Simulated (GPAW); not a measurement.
# YSe (Fm-3m) in GPAW: settings compared

One crystal, YSe, is run at these levels: PBEsol+D4, LDA; tasks: phonons, elastic constants.

Everything below comes from runs of GPAW 26.7.0. Logs are shortened: lines on timing, memory, paths and dates and some standing lists are left out, and cuts for length are marked. The log counts tension as positive stress, the text compression.

## 1. The crystal as given

It takes space group Fm-3m (No. 225, cubic). The conventional cell has a = 5.703 Å, b = 5.703 Å, c = 5.703 Å, α = 90.00°, β = 90.00°, γ = 90.00°. Y (site symmetry m-3m) is surrounded by 6 Se at 2.85 Å. Se (site symmetry m-3m) has 6 Y at 2.85 Å as nearest neighbours.

## 2. Phonons, PBEsol+D4

Input file run.py:

```python
import json
import numpy as np
from ase import Atoms
from ase.calculators.mixing import SumCalculator
from ase.constraints import FixSymmetry
from ase.filters import FrechetCellFilter
from ase.io import read, write
from ase.optimize import BFGS
from dftd4.ase import DFTD4
from phonopy import Phonopy
from phonopy.structure.atoms import PhonopyAtoms
from gpaw import GPAW, PW, setup_paths

setup_paths.insert(0, '.')

atoms = read('POSCAR')

calc = GPAW(mode=PW(600),
            xc='PBEsol',
            kpts={'size': (8, 8, 8), 'gamma': True},
            occupations={'name': 'fermi-dirac', 'width': 0.05},
            nbands=19,
            convergence={'density': 1e-06, 'eigenstates': 1e-09},
            maxiter=150,
            txt='gpaw.txt')
atoms.calc = SumCalculator([calc, DFTD4(method='pbesol')])
atoms.set_constraint(FixSymmetry(atoms))
BFGS(FrechetCellFilter(atoms), trajectory='relax.traj', logfile='-').run(fmax=0.005, steps=40)
atoms.set_constraint()
energy = atoms.get_potential_energy()
forces = atoms.get_forces()
stress = atoms.get_stress()
calc.write('gs.gpw')
write('result.traj', atoms)
print('Cell:', atoms.cell.cellpar().round(4))
print(atoms.get_scaled_positions().round(5))

def force_constants(scale):
    unit = PhonopyAtoms(symbols=atoms.get_chemical_symbols(), cell=atoms.cell[:] * scale**(1 / 3),
                        scaled_positions=atoms.get_scaled_positions())
    ph = Phonopy(unit, supercell_matrix=np.diag([1, 1, 1]), primitive_matrix=np.eye(3), symprec=1e-4)
    ph.generate_displacements(distance=0.01)
    forces = []
    for i, sc in enumerate(ph.supercells_with_displacements):
        a = Atoms(sc.symbols, cell=sc.cell, scaled_positions=sc.scaled_positions, pbc=True)
        c = GPAW(mode=PW(510),
                 xc='PBEsol',
                 kpts={'size': (8, 8, 8), 'gamma': True},
                 occupations={'name': 'fermi-dirac', 'width': 0.05},
                 nbands=19,
                 convergence={'density': 1e-06, 'eigenstates': 1e-09},
                 maxiter=150,
                 txt=f'disp-{scale:.3f}-{i:02d}.txt')
        a.calc = SumCalculator([c, DFTD4(method='pbesol')])
        f = a.get_forces()
        forces.append(f - f.mean(axis=0))
        print(f'displacement {i}: drift', f.mean(axis=0).round(5), flush=True)
    ph.forces = forces
    ph.produce_force_constants()
    ph.symmetrize_force_constants()
    return ph

qpoints = [[0.0, 0.0, 0.0]]
results = {}
for scale in [1.0]:
    ph = force_constants(scale)
    ph.run_qpoints(qpoints)
    nu = ph.qpoints.frequencies * 33.35641  # THz to cm^-1
    results[f'{scale:.3f}'] = nu.tolist()
    for qp, f in zip(qpoints, nu):
        print(scale, np.round(qp, 4), f.round(2))
json.dump(results, open('phonons.json', 'w'))
```

Input file POSCAR:

```
YSe
1.0
    0.0000000000      2.8515000000      2.8515000000
    2.8515000000      0.0000000000      2.8515000000
    2.8515000000      2.8515000000      0.0000000000
Y Se
1 1
Direct
    0.5000000000      0.5000000000      0.5000000000
    0.0000000000      0.0000000000      0.0000000000
```

Potentials or basis: PAW data sets generated in the run's folder for this functional, pw.

The run is started by

```bash
$ gpaw-setup -f PBEsol Se Y
$ OMP_NUM_THREADS=1 python run.py
```

gpaw.txt:

```text
__  _  _
 | _ |_)|_||  |
 |__||  | ||/\| - 26.7.0

Input parameters:
  mode=PW(ecut=600.0),
  convergence={'density': 1e-06, 'eigenstates': 1e-09},
  kpts=MonkhorstPack(size=(8, 8, 8), gamma=True),
  maxiter=150,
  nbands=19,
  occupations=Occupations(name='fermi-dirac', width=0.05),
  xc=XC(name='PBEsol')

Diagonalizing LCAO Hamiltonian
Converting LCAO to pw mode

                Y

       Se

Atoms  # Å, Bohr magnetons
|   | symbol |        x |        y |        z |    initial magnetic moments |
|---|--------|----------|----------|----------|-----------------------------|
| 0 |      Y | 2.851500 | 2.851500 | 2.851500 | ( 0.0000,  0.0000,  0.0000) |
| 1 |     Se | 0.000000 | 0.000000 | 0.000000 | ( 0.0000,  0.0000,  0.0000) |

Unit cell  # Å
| periodic |        x |        y |        z |  lengths |    angles |
|----------|----------|----------|----------|----------|-----------|
|      yes | 0.000000 | 2.851500 | 2.851500 | 4.032630 | 60.000000 |
|      yes | 2.851500 | 0.000000 | 2.851500 | 4.032630 | 60.000000 |
|      yes | 2.851500 | 2.851500 | 0.000000 | 4.032630 | 60.000000 |

Number of symmetries: 48
Symmetry operations  # r_c * U_cc + t_c -> r_c
|    | kind |            matrix            |
|----|------|------------------------------|
|  0 |  σ   |  1, 0, 0,  1, 0,-1,  1,-1, 0 |
|  1 |  C2  |  1, 0, 0,  1,-1, 0,  1, 0,-1 |
|  2 |  E   |  1, 0, 0,  0, 1, 0,  0, 0, 1 |
|  3 |  σ   |  1, 0, 0,  0, 0, 1,  0, 1, 0 |
|  4 |  C4  |  1, 0,-1,  1, 0, 0,  1,-1, 0 |
|  5 |  S6  |  1, 0,-1,  1,-1, 0,  1, 0, 0 |
|  6 |  σ   |  1, 0,-1,  0, 1,-1,  0, 0,-1 |
|  7 |  C3  |  1, 0,-1,  0, 0,-1,  0, 1,-1 |
[... 207 lines left out ...]
|          0 |       -34.057 |     2.000 |
|        ... |               |           |
|          3 |       -14.068 |     2.000 |
|          4 |        -5.755 |     2.000 |
|          5 |         6.454 |     2.000 |
|          6 |         6.454 |     2.000 |
|          7 |         6.454 |     2.000 |
|          8 |         9.214 |     1.973 |
[... 8 lines left out ...]
|         17 |        21.642 |     0.000 |
|         18 |        23.172 |     0.000 |

No gap
No difference between direct/indirect transitions

Stress tensor  # eV/Ang^3
|        x |         y |         z |
|----------|-----------|-----------|
| 0.004572 |  0.000000 |  0.000000 |
| 0.000000 |  0.004572 | -0.000000 |
| 0.000000 | -0.000000 |  0.004572 |

Forces  # eV/Ang
|       x |        y |        z |
|---------|----------|----------|
| 0.00000 | -0.00000 | -0.00000 |  # Y    0
| 0.00000 |  0.00000 | -0.00000 |  # Se   1

Interpolating wave functions to new cell

                Y

       Se

Atoms  # Å, Bohr magnetons
|   | symbol |        x |        y |        z |    initial magnetic moments |
|---|--------|----------|----------|----------|-----------------------------|
| 0 |      Y | 2.845160 | 2.845160 | 2.845160 | ( 0.0000,  0.0000,  0.0000) |
| 1 |     Se | 0.000000 | 0.000000 | 0.000000 | ( 0.0000,  0.0000,  0.0000) |

Unit cell  # Å
| periodic |        x |        y |         z |  lengths |    angles |
|----------|----------|----------|-----------|----------|-----------|
|      yes | 0.000000 | 2.845160 |  2.845160 | 4.023664 | 60.000000 |
|      yes | 2.845160 | 0.000000 |  2.845160 | 4.023664 | 60.000000 |
|      yes | 2.845160 | 2.845160 | -0.000000 | 4.023664 | 60.000000 |

Number of symmetries: 48
Symmetry operations  # r_c * U_cc + t_c -> r_c
|    | kind |            matrix            |
|----|------|------------------------------|
|  0 |  σ   |  1, 0, 0,  1, 0,-1,  1,-1, 0 |
|  1 |  C2  |  1, 0, 0,  1,-1, 0,  1, 0,-1 |
|  2 |  E   |  1, 0, 0,  0, 1, 0,  0, 0, 1 |
|  3 |  σ   |  1, 0, 0,  0, 0, 1,  0, 1, 0 |
|  4 |  C4  |  1, 0,-1,  1, 0, 0,  1,-1, 0 |
|  5 |  S6  |  1, 0,-1,  1,-1, 0,  1, 0, 0 |
|  6 |  σ   |  1, 0,-1,  0, 1,-1,  0, 0,-1 |
|  7 |  C3  |  1, 0,-1,  0, 0,-1,  0, 1,-1 |
|  8 |  S6  |  1,-1, 0,  1, 0, 0,  1, 0,-1 |
|  9 |  C4  |  1,-1, 0,  1, 0,-1,  1, 0, 0 |
| 10 |  C3  |  1,-1, 0,  0,-1, 1,  0,-1, 0 |
| 11 |  σ   |  1,-1, 0,  0,-1, 0,  0,-1, 1 |
| 12 |  σ   |  0, 1, 0,  1, 0, 0,  0, 0, 1 |
| 13 |  C4  |  0, 1, 0,  0, 1,-1, -1, 1, 0 |
| 14 |  C3  |  0, 1, 0,  0, 0, 1,  1, 0, 0 |
| 15 |  S6  |  0, 1, 0, -1, 1, 0,  0, 1,-1 |
| 16 |  C2  |  0, 1,-1,  1, 0,-1,  0, 0,-1 |
| 17 |  σ   |  0, 1,-1,  0, 1, 0, -1, 1, 0 |
| 18 |  S4  |  0, 1,-1,  0, 0,-1,  1, 0,-1 |
| 19 |  C4  |  0, 1,-1, -1, 1, 0,  0, 1, 0 |
| 20 |  C3  |  0, 0, 1,  1, 0, 0,  0, 1, 0 |
| 21 |  σ   |  0, 0, 1,  0, 1, 0,  1, 0, 0 |
[... 211 lines left out ...]
No gap
No difference between direct/indirect transitions

Stress tensor  # eV/Ang^3
|         x |         y |         z |
|-----------|-----------|-----------|
|  0.001018 | -0.000000 | -0.000000 |
| -0.000000 |  0.001018 |  0.000000 |
| -0.000000 |  0.000000 |  0.001018 |

Forces  # eV/Ang
|        x |       y |       z |
|----------|---------|---------|
| -0.00000 | 0.00000 | 0.00000 |  # Y    0
| -0.00000 | 0.00000 | 0.00000 |  # Se   1

Interpolating wave functions to new cell

                Y

       Se

Atoms  # Å, Bohr magnetons
|   | symbol |        x |        y |        z |    initial magnetic moments |
|---|--------|----------|----------|----------|-----------------------------|
| 0 |      Y | 2.827283 | 2.827283 | 2.827283 | ( 0.0000,  0.0000,  0.0000) |
| 1 |     Se | 0.000000 | 0.000000 | 0.000000 | ( 0.0000,  0.0000,  0.0000) |

Unit cell  # Å
| periodic |        x |        y |        z |  lengths |    angles |
|----------|----------|----------|----------|----------|-----------|
|      yes | 0.000000 | 2.827283 | 2.827283 | 3.998382 | 60.000000 |
|      yes | 2.827283 | 0.000000 | 2.827283 | 3.998382 | 60.000000 |
|      yes | 2.827283 | 2.827283 | 0.000000 | 3.998382 | 60.000000 |
[... 238 lines left out ...]
No gap
No difference between direct/indirect transitions

Stress tensor  # eV/Ang^3
|         x |         y |         z |
|-----------|-----------|-----------|
| -0.009628 |  0.000000 |  0.000000 |
|  0.000000 | -0.009628 |  0.000000 |
|  0.000000 |  0.000000 | -0.009628 |

Forces  # eV/Ang
|        x |        y |        z |
|----------|----------|----------|
| -0.00000 | -0.00000 | -0.00000 |  # Y    0
|  0.00000 |  0.00000 |  0.00000 |  # Se   1

Interpolating wave functions to new cell

                Y

       Se

Atoms  # Å, Bohr magnetons
|   | symbol |        x |        y |        z |    initial magnetic moments |
|---|--------|----------|----------|----------|-----------------------------|
| 0 |      Y | 2.827823 | 2.827823 | 2.827823 | ( 0.0000,  0.0000,  0.0000) |
| 1 |     Se | 0.000000 | 0.000000 | 0.000000 | ( 0.0000,  0.0000,  0.0000) |

Unit cell  # Å
| periodic |        x |        y |        z |  lengths |    angles |
|----------|----------|----------|----------|----------|-----------|
|      yes | 0.000000 | 2.827823 | 2.827823 | 3.999146 | 60.000000 |
|      yes | 2.827823 | 0.000000 | 2.827823 | 3.999146 | 60.000000 |
|      yes | 2.827823 | 2.827823 | 0.000000 | 3.999146 | 60.000000 |
[... 236 lines left out ...]
No gap
No difference between direct/indirect transitions

Stress tensor  # eV/Ang^3
|         x |         y |         z |
|-----------|-----------|-----------|
| -0.009293 |  0.000000 |  0.000000 |
|  0.000000 | -0.009293 |  0.000000 |
|  0.000000 |  0.000000 | -0.009293 |

Forces  # eV/Ang
|        x |        y |        z |
|----------|----------|----------|
|  0.00000 |  0.00000 | -0.00000 |  # Y    0
| -0.00000 | -0.00000 |  0.00000 |  # Se   1

# Writing to gs.gpw (mode='')
```

It took 2.7 min on 1 thread of Arm Neoverse V1, shared host; peak memory 0.32 GiB.

Results:

```yaml
Free_energy: -13.0805 eV
Relaxed_volume: 22.61 Å³/atom
Relaxed_cell: a = 3.999 Å, b = 3.999 Å, c = 3.999 Å, α = 60.00°, β = 60.00°, γ = 60.00°
Space_group_after_relaxing_to_0.05_Å: Fm-3m (No. 225)
Pressure_after_relaxing: 0.0 GPa
Band_gap_on_the_k_mesh: none (metal or under the smearing width)
Highest_phonon_frequency_at_Γ: 220 cm⁻¹
Dispersion_energy_per_atom: -0.219 eV
```

Final structure:
```yaml
crystal:
  lattice:
    - [0.00000, 2.82782, 2.82782]
    - [2.82782, 0.00000, 2.82782]
    - [2.82782, 2.82782, 0.00000]
  atoms:
    - { symbol: Y, position: [0.50000, 0.50000, 0.50000] }
    - { symbol: Se, position: [0.00000, 0.00000, 0.00000] }
```

Phonon frequencies in cm⁻¹ (negative: imaginary):
| q point | frequencies |
| --- | --- |
| (0.000, 0.000, 0.000) | 0 0 0 220 220 220 |

Caveat: the cutoff is short for stress and forces, so pressures can be off by a GPa or more; pairwise dispersion overbinds metals, which lowers pressure and volume.

[end of part 1 of 2]
